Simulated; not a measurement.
# Al₂O₃: a line through an energy map

How does the energy of Al₂O₃ (R3m, No. 160; 5 atoms in the cell) vary with lattice constant a (and b), at lattice constant c = 16.57 Å?

Computed with an electronic-structure code (DFT PBE, scalar-relativistic, plane waves, PAW, unless a step's input says otherwise).

16 further runs of the same task are left out: 16 set aside as unsound or not needed.

### Step 1. The structure to begin with

Symmetry: R3m, No. 160, trigonal system. The conventional cell has a = 3.034 Å, b = 3.034 Å, c = 17.505 Å, α = 90.00°, β = 90.00°, γ = 120.00°. Al (site symmetry 3m) is surrounded by 6 O at 1.98 to 2.01 Å. Al (site symmetry 3m) is surrounded by 5 O at 1.75 to 1.98 Å. O (site symmetry 3m) is surrounded by 3 Al at 1.75 Å. Around O (site symmetry 3m) lie 4 Al at 1.94 to 2.01 Å. O (site symmetry 3m) has 4 Al at 1.98 Å as nearest neighbours.

Coordinates:

```
Al O
1.0
     1.51721    0.87596    5.83513
    -1.51721    0.87596    5.83513
     0.00000   -1.75193    5.83513
Al O
2 3
Direct
  0.80703 0.80703 0.80703
  0.30677 0.30677 0.30677
  0.97183 0.97183 0.97183
  0.41788 0.41788 0.41788
  0.19348 0.19348 0.19348
```

It goes back to an entry of the Materials Project, which need not be the stable form.

It is the result of an earlier relaxation at this level (volume 9.31 Å³/atom; gap on the mesh: 4.01 eV).

### Step 2. Plan of the line

The energy is mapped over the lattice constants a and c of the conventional cell.

- lattice constant a (and b): 7 values from 2.822 to 3.247 Å
- lattice constant c: 7 values from 16.11 to 18.91 Å

Nothing else is relaxed (fractional coordinates fixed). Energies count from the relaxed crystal. Points are written as (first, second).

### Step 3. Grid point (2.822 Å, 16.57 Å)

Contents of input.yaml:

```yaml
crystal:
  lattice:
    - [1.411, 0.8146412298, 5.5239333333]
    - [-1.411, 0.8146412298, 5.5239333333]
    - [0.0, -1.6292824597, 5.5239333333]
  atoms:
    - { symbol: Al, position: [0.807029466, 0.807029466, 0.807029466] }
    - { symbol: Al, position: [0.3067749884, 0.3067749884, 0.3067749884] }
    - { symbol: O, position: [0.97183284, 0.97183284, 0.97183284] }
    - { symbol: O, position: [0.4178835505, 0.4178835505, 0.4178835505] }
    - { symbol: O, position: [0.1934781351, 0.1934781351, 0.1934781351] }
basis:
  ecutwfc: 520.0
kpoints:
  mp_grid: { grid: [9, 9, 9] }
hamiltonian:
  xc: pbe
  pseudopotentials: { kind: paw, paw: { folder: soft_1 } }
scf:
  occupations: { method: gaussian, width: 0.05 }
output:
  forces: true
  stress: true
  eigenvalues: true
  write_density: true
  write_potential: true
  elf: true
  volumetric_format: npy
```

Command:

```
$ dft run input.yaml --threads 1 --pin off --max-ram 2048MiB --backend cpu --events-out ev --progress --plain --runs-dir out
```

The session goes on with these runs: the other points of the line.

Q: Predict the outcome of this session. Wanted: for each run, lattice constant a; energy; slope; pressure; largest force on an atom.

As calculated:

```
lattice constant a (and b) (Å)  step  energy (meV/atom)  slope (meV/atom per Å)  pressure (GPa)  band gap on the k-mesh (eV)  largest force on an atom (eV/Å)
                         2.822     3                292                   −2411              64                         5.92                             0.85
                         2.893     –                153                   −1537              43                         5.33                             0.39
                         2.964     4                 71                    −816              26                         4.78                             0.15
                         3.034     5                 35                    −222              12                         4.27                             0.31
                         3.105     6                 37                     264               1                         3.79                             0.49
                         3.176     7                 70                     659              −8                         3.33                             0.65
                         3.247     –                128                     977             −15                         2.91                             0.76
```

Energies count from the relaxed crystal. Rows without a step come from runs not printed here or follow by symmetry. Slopes come from the forces (and the stress, where the cell changes), not from differences of energies.

**Reading.** Along the line the energy is lowest at 3.034 Å, 35 meV/atom from the zero. Energies and slopes round the minimum, fitted together, put the minimum at 3.0648 Å, with a curvature of about 7000 meV/atom per Å². The highest point computed, at 2.822 Å, lies 257 meV/atom above the lowest. This is one cut through a surface in two coordinates; the map's lowest point lies off it.

These are semilocal Kohn-Sham gaps, which aren't the measured quantity. Such gaps usually fall short of the measured ones.

Cost: 7 timed runs behind this (inputs of 5 atoms) took 7.2 s to 7.2 min of wall time each (median 9.8 s), on one thread of Intel Xeon Platinum 8259CL (Skylake/Cascade Lake). Among them: PBE single point (5 runs), 7.2 to 12 s each; PBE cell relaxation, 38 s. This isn't a like-for-like benchmark. The hosts were shared, so the times are rough. The program was a development build.
